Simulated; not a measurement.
# MnS2: a series of runs

A sequence of runs on MnS2, in the order made. Open shells can settle in several states, so each run is read by itself.

Method: DFT PBE+U, scalar-relativistic, plane waves, PAW.

**1. The starting structure**

It takes space group Pa-3 (No. 205, cubic). The conventional cell has a = 6.097 Å, b = 6.097 Å, c = 6.097 Å, α = 90.00°, β = 90.00°, γ = 90.00°. Mn (site symmetry -3) has 6 S at 2.59 Å as nearest neighbours. Around S (site symmetry 3) lie 1 S at 2.09 Å and 3 Mn at 2.59 Å.

As a file:

```xyz
24
Lattice="6.0970 0.0000 0.0000 0.0000 6.0970 0.0000 0.0000 0.0000 12.1940" Properties=species:S:1:pos:R:3 pbc="T T T"
Mn    0.0000    0.0000    0.0000
Mn    0.0000    0.0000    6.0970
Mn    3.0485    0.0000    3.0485
Mn    3.0485    0.0000    9.1455
Mn    3.0485    3.0485    0.0000
Mn    3.0485    3.0485    6.0970
Mn    0.0000    3.0485    3.0485
Mn    0.0000    3.0485    9.1455
S     2.4461    2.4461    2.4461
S     2.4461    2.4461    8.5431
S     0.6024    3.6509    5.4946
S     0.6024    3.6509   11.5916
S     5.4946    0.6024    3.6509
S     5.4946    0.6024    9.7479
S     3.6509    5.4946    0.6024
S     3.6509    5.4946    6.6994
S     3.6509    3.6509    3.6509
S     3.6509    3.6509    9.7479
S     5.4946    2.4461    0.6024
S     5.4946    2.4461    6.6994
S     0.6024    5.4946    2.4461
S     0.6024    5.4946    8.5431
S     2.4461    0.6024    5.4946
S     2.4461    0.6024   11.5916
```

**2. Fm**

Contents of input.yaml:

```yaml
crystal:
  lattice:
    - [6.097, 0.0, 0.0]
    - [0.0, 6.097, 0.0]
    - [0.0, 0.0, 12.194]
  atoms:
    - { symbol: Mn, position: [0.0, 0.0, 0.0], spin: 5.0 }
    - { symbol: Mn, position: [0.0, 0.0, 0.5], spin: 5.0 }
    - { symbol: Mn, position: [0.5, 0.0, 0.25], spin: 5.0 }
    - { symbol: Mn, position: [0.5, 0.0, 0.75], spin: 5.0 }
    - { symbol: Mn, position: [0.5, 0.5, 0.0], spin: 5.0 }
    - { symbol: Mn, position: [0.5, 0.5, 0.5], spin: 5.0 }
    - { symbol: Mn, position: [0.0, 0.5, 0.25], spin: 5.0 }
    - { symbol: Mn, position: [0.0, 0.5, 0.75], spin: 5.0 }
    - { symbol: S, position: [0.4012, 0.4012, 0.2006] }
    - { symbol: S, position: [0.4012, 0.4012, 0.7006] }
    - { symbol: S, position: [0.0988, 0.5988, 0.4506] }
    - { symbol: S, position: [0.0988, 0.5988, 0.9506] }
    - { symbol: S, position: [0.9012, 0.0988, 0.2994] }
    - { symbol: S, position: [0.9012, 0.0988, 0.7994] }
    - { symbol: S, position: [0.5988, 0.9012, 0.0494] }
    - { symbol: S, position: [0.5988, 0.9012, 0.5494] }
    - { symbol: S, position: [0.5988, 0.5988, 0.2994] }
    - { symbol: S, position: [0.5988, 0.5988, 0.7994] }
    - { symbol: S, position: [0.9012, 0.4012, 0.0494] }
    - { symbol: S, position: [0.9012, 0.4012, 0.5494] }
    - { symbol: S, position: [0.0988, 0.9012, 0.2006] }
    - { symbol: S, position: [0.0988, 0.9012, 0.7006] }
    - { symbol: S, position: [0.4012, 0.0988, 0.4506] }
    - { symbol: S, position: [0.4012, 0.0988, 0.9506] }
magnetization:
  spin_polarized: true
scf:
  occupations: { method: gaussian, width: 0.02 }
output:
  forces: true
  stress: true
  populations: true
  write_density: true
  write_potential: true
  elf: true
  volumetric_format: npy
hamiltonian:
  hubbard: { sites: [{ species: Mn, l: d, u_eff: 4.0 }] }
  xc: pbe
kpoints:
  mp_grid: { grid: [4, 4, 2] }
```

Run with:

```sh
dft run input.yaml --threads 8 --pin off --max-ram 16384MiB --backend cpu --events-out ev --progress --plain --runs-dir out
```

What it wrote, shortened:

```text
Warning: RAYON_NUM_THREADS=8 ignored (pool sized by the plan → 8); use --threads N
Mn: projections on atomic orbitals take those of the free atom [Ne] 3s2 3p6 3d5 4s2, of charge +0.00 (hamiltonian.pseudopotentials.projection_atoms); the dataset's partial waves leave at most 9.0e-7 of an orbital's norm unspanned inside its sphere
S: projections on atomic orbitals take those of the free atom [Ne] 3s2 3p4, of charge +0.00 (hamiltonian.pseudopotentials.projection_atoms); the dataset's partial waves leave at most 1.6e-7 of an orbital's norm unspanned inside its sphere
[...]
Pseudopotentials: kind: paw
Pseudopotential: Mn, paw, valence charge 15, recommended cutoff 420 eV (normal), Mn.paw
Pseudopotential: S, paw, valence charge 6, recommended cutoff 420 eV (normal), S.paw
Functional definition: PBE
[...]
Crystal: 24 atoms, lattice volume = 453.293 Å³
Basis set: ecut = 420 eV, 8821 PW (Γ), exchange–correlation on 90×90×180 points (8 copies of the dense FFT grid, shifted against one another)
Bands: 154, of which v1, the nominal top of the filled ones, is band 108 counted from 1 (107 counted from 0)
Symmetry: 16 space group operations
Space group: Pa-3 (ITA 205), of the structure as read, at distance tolerance 7.7e-5 Å
Magnetic group: BNS 205.33 (UNI 1535), of the structure as read, at distance tolerance 7.7e-5 Å
k-points: 18 of 32
[...]
Starting moments: Σ|m| = 40 μB on 8 of 24 sites
[...]
WARN: an SCF from antiferromagnetic starting moments (5.00, -5.00, 5.00, -5.00, -5.00, 5.00, -5.00, 5.00, 0.00, 0.00, 0.00, 0.00, 0.00, 0.00, 0.00, 0.00, 0.00, 0.00, 0.00, 0.00, 0.00, 0.00, 0.00, 0.00 Bohr magnetons, atom by atom) was not made, by what the run has read of turns of its [...]
E sigma→0 (E₀):  -45624.808987 eV
Fermi energy:    9.458168 eV
[...]
--- Forces (eV/Å), atoms counted from 1 ---
  atom   1  Mn     0.00000000    -0.00000000    -0.00000000
  atom   2  Mn     0.00000000    -0.00000000    -0.00000000
  atom   3  Mn     0.00000000     0.00000000     0.00000000
  atom   4  Mn     0.00000000     0.00000000     0.00000000
  atom   5  Mn    -0.00000000     0.00000000     0.00000000
  atom   6  Mn     0.00000000     0.00000000     0.00000000
  atom   7  Mn     0.00000000     0.00000000    -0.00000000
  atom   8  Mn     0.00000000     0.00000000     0.00000000
[...]
--- Stress (GPa, compression-positive) ---
        3.835900      -0.000000       0.000000
        0.000000       3.835900       0.000000
        0.000000       0.000000       3.835900
  P = ⅓ Tr σ = 3.8359 GPa (38.359 kbar)
--- Band table (eV; the first three rows and the last of 36) ---
[...]
Occupation matrices written to <dir>
--- Löwdin populations: 24 sites ---
  site symbol       q [e]    m [muB]
     0     Mn     13.8468     4.7305
     1     Mn     13.8468     4.7305
     2     Mn     13.8468     4.7305
     3     Mn     13.8468     4.7305
     4     Mn     13.8468     4.7305
     5     Mn     13.8468     4.7305
     6     Mn     13.8468     4.7305
     7     Mn     13.8468     4.7305
     8      S      6.4633     0.1068
     9      S      6.4633     0.1068
    10      S      6.4633     0.1068
    11      S      6.4633     0.1068
    12      S      6.4633     0.1068
    13      S      6.4633     0.1068
    14      S      6.4633     0.1068
    15      S      6.4633     0.1068
    16      S      6.4633     0.1068
    17      S      6.4633     0.1068
    18      S      6.4633     0.1068
    19      S      6.4633     0.1068
    20      S      6.4633     0.1068
    21      S      6.4633     0.1068
    22      S      6.4633     0.1068
    23      S      6.4633     0.1068
  spilling = 0.008392 (of n_electrons = 216.000000)
```

Caution: the run may have ended on a state that is not the lowest.

It took 37 s on 8 threads of Arm Neoverse V2, shared host; peak memory 4.3 GiB.

Density in the ac plane at y = 0.000 (fractional), which holds Mn.

Ten even steps from '0' (0.06 e/Å³) to '9' (28.64 e/Å³):
```
100000000000
000000000000
000000000000
000000100000
000002920000
000000100000
000000000000
000000000000
100000000000
920000000002
100000000000
000000000000
000000000000
000000100000
000002920000
000000100000
000000000000
000000000000
100000000000
920000000002
```
Columns run along a and rows up along c, over one cell in 12 and 20 even steps from the bottom left corner. Atoms in the plane (fractional): Mn at (0.00, 0.00), Mn at (0.00, 0.50), Mn at (0.50, 0.25), Mn at (0.50, 0.75).

ELF in the same plane.

Ten even steps from ' ' (0.05) to '@' (0.90):
```
++--..@@@@####==::..  --
::  ..##@@@@%%--    ====
%%--  ..====::  ..##@@@@
##==::..  --++--..@@@@##
%%%%%%**..##@@##..**%%%%
####@@@@..--++--  ..::==
%%@@@@##..  ::====..  --
::====..  --%%@@@@##..  
++--  ..::==####@@@@..--
@@**..**%%##%%##%%**..**
++--..@@@@####==::..  --
::  ..##@@@@%%--  ..====
%%--  ..====::  ..##@@@@
##==::..  --++--..@@@@##
%%%%%%**..##@@##..**%%%%
####@@@@..--++--  ..::==
%%@@@@##..  ::====..  --
::====    --%%@@@@##..  
++--  ..::==####@@@@..--
@@##..##%%%%%%%%%%##..##
```
Columns run along a and rows up along c, over one cell in 12 and 20 even steps from the bottom left corner. Atoms in the plane (fractional): Mn at (0.00, 0.00), Mn at (0.00, 0.50), Mn at (0.50, 0.25), Mn at (0.50, 0.75).

Both are smooth PAW fields of the valence electrons: close to the nuclei they are not physical.

Spin density (up less down) in the ac plane at y = 0.000 (fractional), which holds Mn.

Ten even steps from '0' (0.00 e/Å³) to '9' (9.40 e/Å³):
```
100000000000
000000000000
000000000000
000000100000
000002820000
000000100000
000000000000
000000000000
100000000000
920000000002
100000000000
000000000000
000000000000
000000100000
000002820000
000000100000
000000000000
000000000000
100000000000
920000000002
```
Columns run along a and rows up along c, over one cell in 12 and 20 even steps from the bottom left corner. Atoms in the plane (fractional): Mn at (0.00, 0.00), Mn at (0.00, 0.50), Mn at (0.50, 0.25), Mn at (0.50, 0.75).

The highest ELF values outside the cores: 0.93 in the shell around S, 0.8 Å from S; 0.93 on the S–Mn line, 0.8 Å from S; 0.81 on the S–S line, 1.0 Å from S.

**3. T1**

input.yaml: that of step 2 with these lines changed.

```diff
@@ -8,6 +8,6 @@
     - { symbol: Mn, position: [0.0, 0.0, 0.5], spin: 5.0 }
-    - { symbol: Mn, position: [0.5, 0.0, 0.25], spin: 5.0 }
-    - { symbol: Mn, position: [0.5, 0.0, 0.75], spin: 5.0 }
-    - { symbol: Mn, position: [0.5, 0.5, 0.0], spin: 5.0 }
-    - { symbol: Mn, position: [0.5, 0.5, 0.5], spin: 5.0 }
+    - { symbol: Mn, position: [0.5, 0.0, 0.25], spin: -5.0 }
+    - { symbol: Mn, position: [0.5, 0.0, 0.75], spin: -5.0 }
+    - { symbol: Mn, position: [0.5, 0.5, 0.0], spin: -5.0 }
+    - { symbol: Mn, position: [0.5, 0.5, 0.5], spin: -5.0 }
     - { symbol: Mn, position: [0.0, 0.5, 0.25], spin: 5.0 }
@@ -38,6 +38,2 @@
   populations: true
-  write_density: true
-  write_potential: true
-  elf: true
-  volumetric_format: npy
 hamiltonian:
```

Run with:

```sh
dft run input.yaml --threads 8 --pin off --max-ram 16384MiB --backend cpu --events-out ev --progress --plain --runs-dir out
```

What it wrote, shortened:

```text
Warning: RAYON_NUM_THREADS=8 ignored (pool sized by the plan → 8); use --threads N
Mn: projections on atomic orbitals take those of the free atom [Ne] 3s2 3p6 3d5 4s2, of charge +0.00 (hamiltonian.pseudopotentials.projection_atoms); the dataset's partial waves leave at most 9.0e-7 of an orbital's norm unspanned inside its sphere
S: projections on atomic orbitals take those of the free atom [Ne] 3s2 3p4, of charge +0.00 (hamiltonian.pseudopotentials.projection_atoms); the dataset's partial waves leave at most 1.6e-7 of an orbital's norm unspanned inside its sphere
[...]
[... 4 set-up lines as earlier in the session ...]
[...]
Crystal: 24 atoms, lattice volume = 453.293 Å³
Basis set: ecut = 420 eV, 8821 PW (Γ), exchange–correlation on 90×90×180 points (8 copies of the dense FFT grid, shifted against one another)
[...]
WARN: an SCF from antiferromagnetic starting moments (5.00, -5.00, 5.00, -5.00, -5.00, 5.00, -5.00, 5.00, 0.00, 0.00, 0.00, 0.00, 0.00, 0.00, 0.00, 0.00, 0.00, 0.00, 0.00, 0.00, 0.00, 0.00, 0.00, 0.00 Bohr magnetons, atom by atom) was not made, by what the run has read of turns of its [...]
        2.680130       0.000000       0.000000
        0.000000       3.049677       0.000000
        0.000000       0.000000       3.093580
  P = ⅓ Tr σ = 2.9411 GPa (29.411 kbar)
--- Band table (eV; the first three rows and the last of 36) ---
[...]
Occupation matrices written to <dir>
--- Löwdin populations: 24 sites ---
  site symbol       q [e]    m [muB]
     0     Mn     13.8695     4.6898
     1     Mn     13.8695     4.6898
     2     Mn     13.8695    -4.6898
     3     Mn     13.8695    -4.6898
     4     Mn     13.8695    -4.6898
     5     Mn     13.8695    -4.6898
     6     Mn     13.8695     4.6898
     7     Mn     13.8695     4.6898
     8      S      6.4530    -0.0326
     9      S      6.4530    -0.0326
    10      S      6.4530     0.0326
    11      S      6.4530     0.0326
    12      S      6.4530     0.0326
    13      S      6.4530     0.0326
    14      S      6.4530    -0.0326
    15      S      6.4530    -0.0326
    16      S      6.4530    -0.0326
    17      S      6.4530    -0.0326
    18      S      6.4530     0.0326
    19      S      6.4530     0.0326
    20      S      6.4530     0.0326
    21      S      6.4530     0.0326
    22      S      6.4530    -0.0326
    23      S      6.4530    -0.0326
  spilling = 0.008315 (of n_electrons = 216.000000)
```

Caution: the run may have ended on a state that is not the lowest.

Run time: 35 s. Hardware: 8 threads of Arm Neoverse V2, shared host; peak memory 4.4 GiB.

**4. T2**

Contents of input.yaml:

```yaml
crystal:
  lattice:
    - [6.097, -6.097, 0.0]
    - [0.0, 6.097, -6.097]
    - [6.097, 0.0, 6.097]
  atoms:
    - { symbol: Mn, position: [0.0, 0.0, 0.0], spin: 5.0 }
    - { symbol: Mn, position: [0.5, 0.5, 0.5], spin: -5.0 }
    - { symbol: Mn, position: [0.0, 0.0, 0.5], spin: -5.0 }
    - { symbol: Mn, position: [0.5, 0.5, 0.0], spin: 5.0 }
    - { symbol: Mn, position: [0.0, 0.5, 0.5], spin: -5.0 }
    - { symbol: Mn, position: [0.5, 0.0, 0.0], spin: 5.0 }
    - { symbol: Mn, position: [0.0, 0.5, 0.0], spin: 5.0 }
    - { symbol: Mn, position: [0.5, 0.0, 0.5], spin: -5.0 }
    - { symbol: S, position: [0.2994, 0.7006, 0.1018] }
    - { symbol: S, position: [0.7994, 0.2006, 0.6018] }
    - { symbol: S, position: [0.2994, 0.8982, 0.7994] }
    - { symbol: S, position: [0.7994, 0.3982, 0.2994] }
    - { symbol: S, position: [0.1018, 0.2006, 0.7994] }
    - { symbol: S, position: [0.6018, 0.7006, 0.2994] }
    - { symbol: S, position: [0.2994, 0.2006, 0.2994] }
    - { symbol: S, position: [0.7994, 0.7006, 0.7994] }
    - { symbol: S, position: [0.2006, 0.7994, 0.3982] }
    - { symbol: S, position: [0.7006, 0.2994, 0.8982] }
    - { symbol: S, position: [0.2006, 0.6018, 0.7006] }
    - { symbol: S, position: [0.7006, 0.1018, 0.2006] }
    - { symbol: S, position: [0.3982, 0.2994, 0.7006] }
    - { symbol: S, position: [0.8982, 0.7994, 0.2006] }
    - { symbol: S, position: [0.2006, 0.2994, 0.2006] }
    - { symbol: S, position: [0.7006, 0.7994, 0.7006] }
magnetization:
  spin_polarized: true
scf:
  occupations: { method: gaussian, width: 0.02 }
output:
  forces: true
  stress: true
  populations: true
hamiltonian:
  hubbard: { sites: [{ species: Mn, l: d, u_eff: 4.0 }] }
  xc: pbe
kpoints:
  mp_grid: { grid: [3, 3, 3] }
```

Run with:

```sh
dft run input.yaml --threads 8 --pin off --max-ram 16384MiB --backend cpu --events-out ev --progress --plain --runs-dir out
```

What it wrote, shortened:

```text
Warning: RAYON_NUM_THREADS=8 ignored (pool sized by the plan → 8); use --threads N
Mn: projections on atomic orbitals take those of the free atom [Ne] 3s2 3p6 3d5 4s2, of charge +0.00 (hamiltonian.pseudopotentials.projection_atoms); the dataset's partial waves leave at most 9.0e-7 of an orbital's norm unspanned inside its sphere
S: projections on atomic orbitals take those of the free atom [Ne] 3s2 3p4, of charge +0.00 (hamiltonian.pseudopotentials.projection_atoms); the dataset's partial waves leave at most 1.6e-7 of an orbital's norm unspanned inside its sphere
[...]
[... 4 set-up lines as earlier in the session ...]
[...]
Crystal: 24 atoms, lattice volume = 453.293 Å³
Basis set: ecut = 420 eV, 8801 PW (Γ), exchange–correlation on 120×120×120 points (8 copies of the dense FFT grid, shifted against one another)
[...]
WARN: an SCF from antiferromagnetic starting moments (5.00, 5.00, 5.00, 5.00, -5.00, -5.00, -5.00, -5.00, 0.00, 0.00, 0.00, 0.00, 0.00, 0.00, 0.00, 0.00, 0.00, 0.00, 0.00, 0.00, 0.00, 0.00, 0.00, 0.00 Bohr magnetons, atom by atom) was not made, by what the run has read of turns of its [...]
        3.050288       0.017629       0.017629
        0.017629       3.050288       0.017629
        0.017629       0.017629       3.050288
  P = ⅓ Tr σ = 3.0503 GPa (30.503 kbar)
--- Band table (eV; the first three rows and the last of 12) ---
[...]
Occupation matrices written to <dir>
--- Löwdin populations: 24 sites ---
  site symbol       q [e]    m [muB]
     0     Mn     13.8661     4.6947
     1     Mn     13.8661    -4.6947
     2     Mn     13.8662    -4.6931
     3     Mn     13.8662     4.6931
     4     Mn     13.8662    -4.6931
     5     Mn     13.8662     4.6931
     6     Mn     13.8662     4.6931
     7     Mn     13.8662    -4.6931
     8      S      6.4564     0.0667
     9      S      6.4564    -0.0667
    10      S      6.4539     0.0229
    11      S      6.4539    -0.0229
    12      S      6.4539     0.0229
    13      S      6.4539    -0.0229
    14      S      6.4539    -0.0229
    15      S      6.4539     0.0229
    16      S      6.4564    -0.0667
    17      S      6.4564     0.0667
    18      S      6.4539    -0.0229
    19      S      6.4539     0.0229
    20      S      6.4539    -0.0229
    21      S      6.4539     0.0229
    22      S      6.4539     0.0229
    23      S      6.4539    -0.0229
  spilling = 0.008327 (of n_electrons = 216.000000)
```

Caution: the run may have ended on a state that is not the lowest.

Run time: 8 s. Hardware: 8 threads of Arm Neoverse V2, shared host; peak memory 2.6 GiB.

**5. Fm2**

input.yaml: that of step 4 with these lines changed.

```diff
@@ -7,9 +7,9 @@
     - { symbol: Mn, position: [0.0, 0.0, 0.0], spin: 5.0 }
-    - { symbol: Mn, position: [0.5, 0.5, 0.5], spin: -5.0 }
-    - { symbol: Mn, position: [0.0, 0.0, 0.5], spin: -5.0 }
+    - { symbol: Mn, position: [0.5, 0.5, 0.5], spin: 5.0 }
+    - { symbol: Mn, position: [0.0, 0.0, 0.5], spin: 5.0 }
     - { symbol: Mn, position: [0.5, 0.5, 0.0], spin: 5.0 }
-    - { symbol: Mn, position: [0.0, 0.5, 0.5], spin: -5.0 }
+    - { symbol: Mn, position: [0.0, 0.5, 0.5], spin: 5.0 }
     - { symbol: Mn, position: [0.5, 0.0, 0.0], spin: 5.0 }
     - { symbol: Mn, position: [0.0, 0.5, 0.0], spin: 5.0 }
-    - { symbol: Mn, position: [0.5, 0.0, 0.5], spin: -5.0 }
+    - { symbol: Mn, position: [0.5, 0.0, 0.5], spin: 5.0 }
     - { symbol: S, position: [0.2994, 0.7006, 0.1018] }
```

Run with:

```sh
dft run input.yaml --threads 8 --pin off --max-ram 16384MiB --backend cpu --events-out ev --progress --plain --runs-dir out
```

What it wrote, shortened:

```text
Warning: RAYON_NUM_THREADS=8 ignored (pool sized by the plan → 8); use --threads N
Mn: projections on atomic orbitals take those of the free atom [Ne] 3s2 3p6 3d5 4s2, of charge +0.00 (hamiltonian.pseudopotentials.projection_atoms); the dataset's partial waves leave at most 9.0e-7 of an orbital's norm unspanned inside its sphere
S: projections on atomic orbitals take those of the free atom [Ne] 3s2 3p4, of charge +0.00 (hamiltonian.pseudopotentials.projection_atoms); the dataset's partial waves leave at most 1.6e-7 of an orbital's norm unspanned inside its sphere
[...]
[... 4 set-up lines as earlier in the session ...]
[...]
Crystal: 24 atoms, lattice volume = 453.293 Å³
Basis set: ecut = 420 eV, 8801 PW (Γ), exchange–correlation on 120×120×120 points (8 copies of the dense FFT grid, shifted against one another)
[...]
WARN: an SCF from antiferromagnetic starting moments (-5.00, -5.00, 5.00, 5.00, -5.00, -5.00, 5.00, 5.00, 0.00, 0.00, 0.00, 0.00, 0.00, 0.00, 0.00, 0.00, 0.00, 0.00, 0.00, 0.00, 0.00, 0.00, 0.00, 0.00 Bohr magnetons, atom by atom) was not made, by what the run has read of turns of its [...]
        3.836233       0.000000       0.000000
        0.000000       3.836233       0.000000
       -0.000000       0.000000       3.836233
  P = ⅓ Tr σ = 3.8362 GPa (38.362 kbar)
--- Band table (eV; the first three rows and the last of 8) ---
[...]
Occupation matrices written to <dir>
--- Löwdin populations: 24 sites ---
  site symbol       q [e]    m [muB]
     0     Mn     13.8467     4.7304
     1     Mn     13.8467     4.7304
     2     Mn     13.8467     4.7304
     3     Mn     13.8467     4.7304
     4     Mn     13.8467     4.7304
     5     Mn     13.8467     4.7304
     6     Mn     13.8467     4.7304
     7     Mn     13.8467     4.7304
     8      S      6.4634     0.1068
     9      S      6.4634     0.1068
    10      S      6.4634     0.1068
    11      S      6.4634     0.1068
    12      S      6.4634     0.1068
    13      S      6.4634     0.1068
    14      S      6.4634     0.1068
    15      S      6.4634     0.1068
    16      S      6.4634     0.1068
    17      S      6.4634     0.1068
    18      S      6.4634     0.1068
    19      S      6.4634     0.1068
    20      S      6.4634     0.1068
    21      S      6.4634     0.1068
    22      S      6.4634     0.1068
    23      S      6.4634     0.1068
  spilling = 0.008390 (of n_electrons = 216.000000)
```

Caution: the run may have ended on a state that is not the lowest.

Wall time 8.1 s (8 threads of Arm Neoverse V2, shared host); peak memory 2.5 GiB.

**6. Results**

| step | level | volume (Å³/atom) | pressure (GPa) | gap on the mesh (eV) | largest spin moment (μB) | time |
| --- | --- | --- | --- | --- | --- | --- |
| 2 | PBE+U, scalar-relativistic | 18.887 | 3.8 | 0.74 | 4.45 | 37 s |
| 3 | PBE+U, scalar-relativistic | 18.887 | 2.9 | 1.07 | 4.41 | 35 s |
| 4 | PBE+U, scalar-relativistic | 18.887 | 3.1 | 1.74 | 4.42 | 8 s |
| 5 | PBE+U, scalar-relativistic | 18.887 | 3.8 | 0.82 | 4.45 | 8.1 s |

Each row holds for the state that its run reached, which need not be the ground state, so the rows aren't joined into a trend here.
